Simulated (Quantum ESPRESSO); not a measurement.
CSO under changes of volume

One of the cells (25.353 Å³/atom); the others are scaled copies at fixed shape and fractional positions:

```
S O C
1.0
     3.29399    1.90179    2.02352
    -3.29399    1.90179    2.02352
     0.00000   -3.80357    2.02352
S O C
1 1 1
Cartesian
  0.0000 0.0000 3.2842
  0.0000 0.0000 6.0189
  0.0000 0.0000 4.8425
```

The cell comes from a database or a generator and needn't be the stable form of this composition.

```yaml
Program: Quantum ESPRESSO 7.5
Functional: r2SCAN
Potentials_or_basis: SG15 PBE 1.2
Cutoff: 1197 eV
Density_cutoff: 4789 eV
k_mesh: 4 × 4 × 4
Occupations: fermi-dirac, width 0.05 eV
Spin: no spin polarisation
```

```tsv
volume (Å³/atom)	energy over the lowest point (meV/atom)	pressure (GPa)	gap on the mesh (eV)
23.831	?	?	?
24.338	0.40	0.8	5.56
24.845	0.00	-0.6	5.50
25.353	3.80	-1.8	5.44
25.860	11.40	-3.0	5.38
26.367	22.43	-4.0	5.32
26.874	36.58	-4.9	5.26
```

Task: What does the run at 23.831 Å³/atom give?

Result: Energy over the lowest point 5.44 meV/atom; pressure 2.4 GPa; gap on the mesh 5.62 eV.

Worked out: A Birch-Murnaghan fit of order 3 (a polynomial in V^(-2/3)) to the other rows has its minimum at 24.64 Å³/atom with B0 = V·E''(V) = 67 GPa and B' = 3.8 at fixed shape and positions, which overstates the stiffness. It gives 5.43 meV/atom at 23.831 Å³/atom, against the run's 5.44, and -dE/dV = 2.4 GPa, against 2.4. A straight line through the other rows of the gap, of slope -3.03 eV per unit of ln V, extrapolates to 5.63 eV, against the run's 5.62.

Energies are extrapolated to zero smearing.

Caveats: the potentials were made for another functional, which shifts forces and pressure.

A mesh can miss the band edges.

Cost: 7 timed runs behind this (r2SCAN single point; inputs of 3 atoms) took 2.3 to 3.1 min of wall time each (median 2.7 min), on 2 MPI ranks of Intel Xeon Platinum 8488C (Sapphire Rapids). Launch command: `OMP_NUM_THREADS=1 mpirun -n 2 pw.x -nk 2 -in pw.in > pw.out`. The hosts were shared with other jobs, which can slow a run.
